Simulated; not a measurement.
The following input was run with an electronic-structure code.

```yaml
crystal:
  lattice:
    - [4.0962792791, 0.0, 0.0]
    - [0.0, 4.0962792791, 0.0]
    - [0.0, 0.0, 4.0962792791]
  atoms:
    - { symbol: K, position: [0.0, 0.0, 0.0] }
    - { symbol: V, position: [0.5, 0.5, 0.5], spin: 2.46 }
    - { symbol: F, position: [0.5, 0.5, 0.0] }
    - { symbol: F, position: [0.0, 0.5, 0.5] }
    - { symbol: F, position: [0.5, 0.0, 0.5] }
basis:
  ecutwfc: 420
kpoints:
  mp_grid: { grid: [8, 8, 8] }
hamiltonian:
  xc: pbe
scf:
  occupations: { method: gaussian, width: 0.02 }
output:
  forces: true
  stress: true
  eigenvalues: true
  populations: true
magnetization:
  spin_polarized: true
```

Run as
```bash
dft run input.yaml --threads 1 --pin off --max-ram 2560MiB --backend cpu --events-out ev --progress --plain --runs-dir out
```

All numbers below come from DFT PBE, scalar-relativistic, plane waves, PAW.

Part of what the program printed, abridged:

```
Pseudopotentials: kind: paw
Pseudopotential: K, paw, valence charge 9, recommended cutoff 420 eV (normal)
Pseudopotential: V, paw, valence charge 13, recommended cutoff 420 eV (normal)
Pseudopotential: F, paw, valence charge 7, recommended cutoff 420 eV (normal)
Functional definition: PBE
Crystal: 5 atoms, lattice volume = 68.734 Å³
Basis set: ecut = 420 eV, 1357 PW (Γ), exchange–correlation on 60×60×60 points (8 copies of the dense FFT grid, shifted against one another)
Bands: 28, of which v1, the nominal top of the filled ones, is band 22 counted from 1 (21 counted from 0)
Symmetry: 48 space group operations
Space group: Pm-3m (ITA 221), of the structure as read, at distance tolerance 4.1e-5 Å
Magnetic group: BNS 221.92 (UNI 1594), of the structure as read, at distance tolerance 4.1e-5 Å
k-points: 35 of 512
Initial density: superposition of atomic densities (chi_scale 0.1, normalization cell, long waves kept (reshape's long-wave potential 0.00 eV rms))
Starting moments: Σ|m| = 2.46 μB on 1 of 5 sites
Initial wavefunctions: pseudopotential atomic-orbital guess
Functional: x = pbe(κ = 0.804, μ = 0.21951497), c = pbe(β = 0.06672455)
SCF iter   1: F=—  HF=-6884.849044 eV  |F-HF|=—  |Δ(HF+E_count)|=         —  Δρ=1.33e-1 (↑1.33e-1 ↓8.70e-2) dr2=2.76e1  dr2_m=9.94e-1  M=3.000 μB ∫|m|=3.138 μB  β_m=0.30  ethr=3.10e-3  ⟨swp⟩=6.2  Hψ=8006  notcnv=0
Mixer restart at iter 1: flushing history
spin=Collinear: Kerker preconditioning applied to the charge; magnetization (m = ρ↑ − ρ↓) channel mixes plain (no charge-response kernel on spin).
SCF iter   2: F=—  HF=-6881.543740 eV  |F-HF|=—  |Δ(HF+E_count)|=    3.31e0  Δρ=6.34e-2 (↑6.34e-2 ↓3.32e-2) dr2=6.42e0  dr2_m=3.46e-1  M=3.000 μB ∫|m|=3.075 μB  β_m=0.41  ethr=3.10e-3  ⟨swp⟩=3.0  Hψ=4607  notcnv=0  defer=127
spin=Collinear: Resta preconditioning applied to the charge; magnetization (m = ρ↑ − ρ↓) channel mixes plain (no charge-response kernel on spin).
SCF iter   3: F=—  HF=-6880.289553 eV  |F-HF|=—  |Δ(HF+E_count)|=    1.25e0  Δρ=2.07e-2 (↑2.07e-2 ↓1.31e-2) dr2=8.42e-1  dr2_m=3.43e-2  M=3.000 μB ∫|m|=3.047 μB  β_m=0.62  ethr=3.10e-3  ⟨swp⟩=3.0  Hψ=4431  notcnv=0  defer=141
SCF iter   4: F=—  HF=-6880.016498 eV  |F-HF|=—  |Δ(HF+E_count)|=   2.73e-1  Δρ=9.12e-3 (↑9.12e-3 ↓5.86e-3) dr2=8.06e-2  dr2_m=5.60e-3  M=3.000 μB ∫|m|=3.041 μB  β_m=0.77  ethr=1.96e-3  ⟨swp⟩=2.8  Hψ=4164  notcnv=0  defer=128
SCF iter   5: F=—  HF=-6880.035210 eV  |F-HF|=—  |Δ(HF+E_count)|=   1.87e-2  Δρ=1.47e-3 (↑1.47e-3 ↓1.35e-3) dr2=4.75e-3  dr2_m=2.89e-5  M=3.000 μB ∫|m|=3.042 μB  β_m=0.87  ethr=1.87e-4  ⟨swp⟩=2.7  Hψ=3520  notcnv=0  defer=127
SCF iter   6: F=—  HF=-6880.037258 eV  |F-HF|=—  |Δ(HF+E_count)|=   2.05e-3  Δρ=8.65e-4 (↑8.65e-4 ↓3.68e-4) dr2=5.52e-4  dr2_m=8.33e-5  M=3.000 μB ∫|m|=3.043 μB  β_m=0.87  ethr=1.10e-5  ⟨swp⟩=2.8  Hψ=3940  notcnv=0  defer=127
SCF iter   7: F=—  HF=-6880.037398 eV  |F-HF|=—  |Δ(HF+E_count)|=   1.40e-4  Δρ=1.20e-4 (↑1.15e-4 ↓1.20e-4) dr2=2.05e-5  dr2_m=2.10e-7  M=3.000 μB ∫|m|=3.043 μB  β_m=0.94  ethr=1.28e-6  ⟨swp⟩=2.0  Hψ=3787  notcnv=0  defer=127
SCF iter   8: F=—  HF=-6880.036454 eV  |F-HF|=—  |Δ(HF+E_count)|=   9.44e-4  Δρ=3.88e-5 (↑3.46e-5 ↓3.88e-5) dr2=1.71e-6  dr2_m=5.62e-8  M=3.000 μB ∫|m|=3.043 μB  β_m=0.97  ethr=4.76e-8  ⟨swp⟩=2.0  Hψ=3624  notcnv=0  defer=127
SCF iter   9: F=—  HF=-6880.036458 eV  |F-HF|=—  |Δ(HF+E_count)|=   3.44e-6  Δρ=6.25e-6 (↑5.38e-6 ↓6.25e-6) dr2=1.06e-7  dr2_m=1.20e-9  M=3.000 μB ∫|m|=3.043 μB  β_m=0.98  ethr=3.98e-9  ⟨swp⟩=2.0  Hψ=2997  notcnv=0  defer=127
SCF iter  10: F=-6880.036458 eV  HF=-6880.036458 eV  |F-HF|=8.95e-9  |Δ(HF+E_count)|=   3.25e-7  Δρ=1.72e-6 (↑1.67e-6 ↓1.72e-6) dr2=8.37e-9  dr2_m=4.63e-11  M=3.000 μB ∫|m|=3.043 μB  ethr=2.33e-10  ⟨swp⟩=8.7  Hψ=8844  notcnv=0
SCF 1 converged in 10 iterations: F = -6880.036458 eV  dr2 = 8.37e-9
SCF converged after 10 iterations
Magnetization: 3.0000 μB (23.0000 up, 20.0000 down)
Absolute magnetization: 3.0452 μB (∫|ρ↑−ρ↓|, with the PAW one-centre terms)
Spin contamination: 0.0036 ħ² per cell (⟨S²⟩ above its minimum at these occupations)
Per-site moments (μB) at R_I (Å): [(0.00529910, 1.19480907), (2.19071832, 0.84485760), (0.03501478, 0.84485760), (0.03501478, 0.84485760), (0.03501478, 0.84485760)]
Free energy (F): -6880.036458 eV
Harris-Foulkes:  -6880.036458 eV  (|F-HF|=8.95e-9)
Internal energy: -6880.036458 eV  (E = F + TS)
E sigma→0 (E₀):  -6880.036458 eV
Fermi energy:    9.947333 eV
--- Per-component energies (eV) ---
  E_band       = -395.494345
  E_kinetic    = 1212.315743
  E_local      = -3649.317413  (includes V_loc(G=0)·N_el)
  E_nonlocal   = 195.993613
  E_hartree    = 1457.423262
  E_xc         = -504.674091
  E_vxc        = -636.499303  (∫ρ·V_xc dr)
  E_paw        = -2502.023389  (= ΣΔE_a)
  E_vpaw       = -432.839490  (= ΣTr[D̂ρ^β])
  E_aug_tail   = 0.006456  (compensation charges beyond the density's cutoff)
  E_ewald      = -3089.760640
  E_smearing   =  0.000000  (= −TS)
--- Forces (eV/Å), atoms counted from 1 ---
  atom   1  K      0.00000000     0.00000000     0.00000000
  atom   2  V      0.00000000     0.00000000     0.00000000
  atom   3  F      0.00000000     0.00000000     0.00000000
  atom   4  F      0.00000000     0.00000000     0.00000000
  atom   5  F      0.00000000     0.00000000     0.00000000
--- Stress (GPa, compression-positive) ---
        4.930021       0.000000       0.000000
        0.000000       4.930021       0.000000
        0.000000       0.000000       4.930021
  P = ⅓ Tr σ = 4.9300 GPa (49.300 kbar)
--- Band table (eV; the first three rows and the last of 70) ---
  k-point 0 ↑: bands = ["-55.7306", "-29.6857", "-29.6857", "-29.6857", "-22.4296", "-16.7044", "-16.3031", "-16.3031", "-5.9112", "-5.9112", "-5.9112", "1.3011", "1.3011", "1.3011", "2.5975", "2.5975", "2.5975", "2.8376", "2.8376", "2.8376", "8.3080", "8.3080", "8.3080", "10.3517", "10.3835", "10.3835", "13.4277", "13.4277"]
  k-point 1 ↑: bands = ["-55.7305", "-29.6911", "-29.6856", "-29.6856", "-22.4269", "-16.6856", "-16.3022", "-16.2958", "-5.9124", "-5.9062", "-5.9062", "1.2148", "1.3146", "1.3146", "2.5463", "2.5463", "2.5679", "2.6604", "2.8040", "2.8040", "8.3174", "8.4172", "8.4172", "10.3904", "10.4964", "10.6914", "13.5411", "13.5746"]
  k-point 2 ↑: bands = ["-55.7304", "-29.7039", "-29.6853", "-29.6853", "-22.4203", "-16.6461", "-16.3001", "-16.2716", "-5.9151", "-5.8941", "-5.8941", "0.9901", "1.3536", "1.3536", "2.2977", "2.4012", "2.4012", "2.4976", "2.7450", "2.7450", "8.3404", "8.6778", "8.6778", "10.4056", "10.8002", "11.4958", "13.8257", "13.9273"]
  k-point 34 ↓: bands = ["-53.1168", "-27.1650", "-27.1650", "-27.1650", "-22.3859", "-16.1234", "-16.1234", "-16.1234", "-6.0526", "-6.0526", "-6.0526", "0.1864", "1.1500", "1.1500", "1.5491", "1.5491", "1.5491", "3.2480", "3.2480", "3.2480", "12.5045", "12.5045", "12.5045", "13.7915", "13.7915", "13.9032", "13.9032", "13.9032"]
--- Löwdin populations: 5 sites ---
  site symbol q [e]    m [muB]
     0      K      8.1653     0.0040
     1      V     11.8928     2.8916
     2      F      7.6022     0.0281
     3      F      7.6022     0.0281
     4      F      7.6022     0.0281
  spilling = 0.003147 (of n_electrons = 43.000000)
```

Self-consistency was reached.

The cell holds one magnetic atom, so it can only be ferromagnetic; an antiferromagnetic order may lie lower.

The PBE single point behind this (5 atoms in its input) took 26 s (wall time) on one thread (processor not recorded). The program was a development build.
